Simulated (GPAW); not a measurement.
Crystal: Sb.

```
CELL_PARAMETERS angstrom
2.15420 1.24373 3.75800
-2.15420 1.24373 3.75800
0.00000 -2.48746 3.75800
ATOMIC_POSITIONS crystal
Sb 0.76651 0.76651 0.76651
Sb 0.23349 0.23349 0.23349
```

| Property | Result |
| --- | --- |
| Program | GPAW 26.7.0 |
| Task | relaxation of cell and atoms |
| Functional | OLYP |
| Dispersion | D4 |
| Potentials or basis | PAW data sets generated in the run's folder for this functional |
| Cutoff | 600 eV |
| Basis | pw |
| k mesh | 5 × 5 × 5 |
| Occupations | fermi-dirac, width 0.05 eV |
| Spin | no spin polarisation |

At the start: pressure -3.3 GPa; volume 30.21 Å³/atom.

Question: How do energy, volume and symmetry change on relaxing?

Answer: Over 10 steps the energy falls by 26.8 meV/atom and the volume is 27.88 Å³/atom (-7.7 %); space group R-3m (No. 166, to 0.05 Å).

The path:
```tsv
step	energy change (eV)	largest force (eV/Å)	pressure (GPa)	volume (Å³)
1	0.0000	0.0851	-3.34	60.41
2	-0.0153	0.0011	-2.64	59.60
3	-0.0394	0.2800	0.19	56.75
4	-0.0417	0.2426	0.09	56.72
5	-0.0523	0.0066	0.10	55.77
6	-0.0525	0.0319	0.07	55.71
7	-0.0528	0.0475	0.01	55.70
8	-0.0532	0.0471	-0.04	55.70
9	-0.0535	0.0267	-0.04	55.73
10	-0.0536	0.0067	-0.02	55.76
```

Final structure:
```
Sb
1.0
     2.12710    1.22808    3.55731
    -2.12710    1.22808    3.55731
     0.00000   -2.45617    3.55731
Sb
2
Direct
  0.76323 0.76323 0.76323
  0.23677 0.23677 0.23677
```

Caveat: the real-space grid changes only in steps as the cell moves.

Cost: the OLYP+D4 cell relaxation behind this (2 atoms in its input) took 1.8 min (wall time) on one thread of Arm Neoverse V2. The host was shared, so the time is rough.
